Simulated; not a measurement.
## NaI: the effect of functional

Crystal: NaI.

```
CELL_PARAMETERS angstrom
0.00000 3.27899 3.27899
3.27899 0.00000 3.27899
3.27899 3.27899 0.00000
ATOMIC_POSITIONS crystal
I 0.50000 0.50000 0.50000
Na 0.00000 0.00000 0.00000
```

The cell isn't the ideal one: volume scaled by 1.04.

Alike in all runs:

```yaml
Program: an electronic-structure code
Task: single point
Potentials_or_basis: all-electron LAPW, scalar-relativistic
Cutoff: 128 eV (chosen from the basis error)
Basis_error_allowed: 0.001 eV/atom
k_mesh: 7 × 7 × 7
Occupations: fermi-dirac, width 0.05 eV
Spin: no spin polarisation
```

```tsv
functional	gap on the mesh (eV)	pressure (GPa)
LDA	3.23	-2.1
PBEsol	3.42	-1.0
r2SCAN	?	?
```

Question: What does the run with functional r2SCAN give?

Answer: gap on the mesh 4.31 eV; pressure -0.7 GPa.

Caveats: spin-orbit coupling is left out, which moves the levels of the heavy elements.

Wall times with 2 atoms in the input: LDA single point, 2.8 s; PBEsol single point, 2.9 s; r2SCAN single point, 3.9 s. They ran on one thread of Arm Neoverse V2. This isn't a like-for-like benchmark. The hosts were shared with other jobs. The program was a development build.
